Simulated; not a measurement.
## Co: other elements on the same sites

The calculation used DFT PBE, scalar-relativistic, plane waves, PAW. Settings: 420 eV cutoff, 18×18×6 k-mesh, Gaussian smearing of 0.10 eV, collinear spin.

Reference structure (relaxed):

```
Co
1.0
     2.49160    0.00000    0.00000
    -1.24580    2.15778    0.00000
     0.00000    0.00000    8.09332
Co
4
Direct
  0.00000 0.00000 0.00000
  0.33333 0.66667 0.25000
  0.00000 0.00000 0.50000
  0.66667 0.33333 0.75000
```

Each substitution replaces an element on all its sites; cell and atoms are then relaxed within the symmetry of the start. The crystals needn't be the stable forms of their compositions. Lengths are those of the primitive cell. Mesh and smearing follow each crystal's size and gap, and collinear spin was kept, from parallel moments, in Co alone; the others ran without spin polarisation.

Energies of formation count from the elements' standard states in the same functional (gases as molecules, bromine and mercury as crystals, carbon as graphite, phosphorus as black phosphorus), at zero temperature and without zero-point motion.

```csv
change,formula,V (Å³/atom),a (Å),b (Å),c (Å),gap (eV),space group,ΔH_f (eV/atom),moment (μB/cell)
none,Co,10.88,2.492,2.492,8.093,metal,P6_3/mmc (194),0.004,6.52
Co→Sr,Sr,55.02,4.264,4.264,13.975,metal,P6_3/mmc (194),0.002,0.00
Co→Cu,Cu,11.96,2.567,2.567,8.387,metal,P6_3/mmc (194),0.006,0.00
Co→Sn,Sn,28.03,3.414,3.414,11.111,metal,P6_3/mmc (194),0.069,0.00
Co→Mg,Mg,23.02,3.210,3.210,10.318,metal,P6_3/mmc (194),0.005,0.00
```

Run times: 10 of the runs behind this needed 2.9 s to 5.8 min of wall time each (median 44 s), on one thread of Arm Neoverse V2 or Intel Xeon Platinum 8259CL (Skylake/Cascade Lake), where recorded. Launch command of the longest: `dft run input.yaml --threads 1 --pin off --max-ram 2560MiB --backend cpu --events-out ev --progress --plain --runs-dir out`. Some hosts were shared, and the program was a development build.
